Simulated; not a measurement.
## GaAs under changes of volume

One of the cells (22.742 Å³/atom); the others are scaled copies at fixed shape and fractional positions:

```xyz
4
Lattice="3.9936 0.0000 0.0000 -1.9968 3.4586 0.0000 0.0000 0.0000 6.5861" Properties=species:S:1:pos:R:3 pbc="T T T"
As    1.9968    1.1529    5.7564
As    0.0000    2.3057    2.4633
Ga    1.9968    1.1529    3.2929
Ga    0.0000    2.3057    6.5860
```

Measurements of this composition are mostly on another form, of space group No. 216.

* Program: an electronic-structure code
* Functional: PBE
* Dispersion: D4
* Potentials or basis: built-in PAW
* Cutoff: 420 eV (not typed: the program's choice for these potentials)
* k mesh: 8 × 8 × 4
* Occupations: fermi-dirac, width 0.05 eV
* Spin: no spin polarisation

| volume (Å³/atom) | energy over the lowest point (meV/atom) | pressure (GPa) | gap on the mesh (eV) | largest force (eV/Å) |
| --- | --- | --- | --- | --- |
| 21.377 | ? | ? | ? | ? |
| 21.832 | 7.21 | 2.9 | 0.78 | 0.034 |
| 22.287 | 1.42 | 1.2 | 0.62 | 0.027 |
| 22.742 | 0.00 | -0.2 | 0.47 | 0.019 |
| 23.197 | 2.48 | -1.5 | 0.32 | 0.013 |
| 23.652 | 8.44 | -2.6 | 0.18 | 0.008 |
| 24.106 | 17.44 | -3.6 | none | 0.004 |

Question: What does the run at 21.377 Å³/atom give?

Answer: Energy over the lowest point 17.89 meV/atom; pressure 4.7 GPa; gap on the mesh 0.85 eV; largest force 0.043 eV/Å.

Worked out: A Birch-Murnaghan fit of order 3 (a polynomial in V^(-2/3)) to the other rows has its minimum at 22.67 Å³/atom with B0 = V·E''(V) = 70 GPa and B' = 4.8 at fixed shape and positions, which overstates the stiffness. It gives 17.94 meV/atom at 21.377 Å³/atom, against the run's 17.89, and -dE/dV = 4.7 GPa, against 4.7.

Energies are extrapolated to zero smearing.

Caveats: pairwise dispersion overbinds metals, which lowers pressure and volume (some runs).

A mesh can miss the band edges. Spin-orbit coupling on As, Ga is left out.

A gap of «none» marks a metal or a gap under the smearing width.

Cost: 7 timed runs behind this (PBE+D4 single point; inputs of 4 atoms) took 3.6 to 4.8 s of wall time each (median 4.1 s), on 2 threads of AMD EPYC 7R43 (Zen 3). Launch command: `dft run input.yaml --threads 2 --pin off --max-ram 5120MiB --backend cpu --events-out ev --progress --plain --runs-dir out`. The hosts were shared with other jobs. The program was a development build.
